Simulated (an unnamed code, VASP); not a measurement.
**HgSe: VASP beside the unnamed code**

INCAR

```
PREC = Accurate ; ENCUT = 520
EDIFF = 1E-7 ; ISMEAR = 0
SIGMA = 0.15 ; LREAL = F
LASPH = T ; NELM = 100
ALGO = Fast ; ISIF = 2
LWAVE = F ; LCHARG = F
NBANDS = 16
```

File KPOINTS:

```
regular mesh
0
Gamma
  14 14 14
```

Contents of POSCAR:

```
HgSe
1.0
    0.0000000000      2.9046120000      2.7593814000
    2.9046120000      0.0000000000      2.7593814000
    2.9046120000      2.9046120000      0.0000000000
Hg Se
1 1
Direct
    0.0000000000      0.0000000000      0.0000000000
    0.5000000000      0.5000000000      0.5000000000
```

Input for the unnamed code:

```yaml
crystal:
  lattice:
    - [0.0, 2.904612, 2.7593814]
    - [2.904612, 0.0, 2.7593814]
    - [2.904612, 2.904612, 0.0]
  atoms:
    - { symbol: Hg, position: [0.0, 0.0, 0.0] }
    - { symbol: Se, position: [0.5, 0.5, 0.5] }
basis:
  ecutwfc: 420
kpoints:
  mp_grid: { grid: [14, 14, 14] }
hamiltonian:
  xc: lda
scf:
  occupations: { method: gaussian, width: 0.15 }
output:
  forces: true
  stress: true
  eigenvalues: true
```

Change from the starting cell: strain +0.000 along x and y, -0.050 along z, atoms carried along.

Alike in both runs: task single point; functional LDA; k mesh 14 × 14 × 14; occupations gaussian, width 0.15 eV; no spin polarisation.

|  | VASP | unnamed code |
| --- | --- | --- |
| version | VASP 6.6.1 | unnamed code |
| potentials or method | VASP PAW LDA potentials, release 64 (Hg, Se) | scalar-relativistic, plane waves, PAW |
| plane-wave cutoff (eV) | 520 | 420 |
| valence electrons in the cell | 18 | 36 |

```tsv
	VASP	unnamed code	unnamed code less VASP
gap on the k mesh at the Fermi level (eV)	none	none	-
pressure (GPa)	-2.7	-3.3	-0.58
largest component of the traceless stress (GPa)	2.04	1.84	-0.199
```

A gap of «none» marks a metal or a gap that the smearing closes. The two sets of potentials don't hold the same shells in valence.

The runs have no spin-orbit coupling, so splittings on Hg are missing.
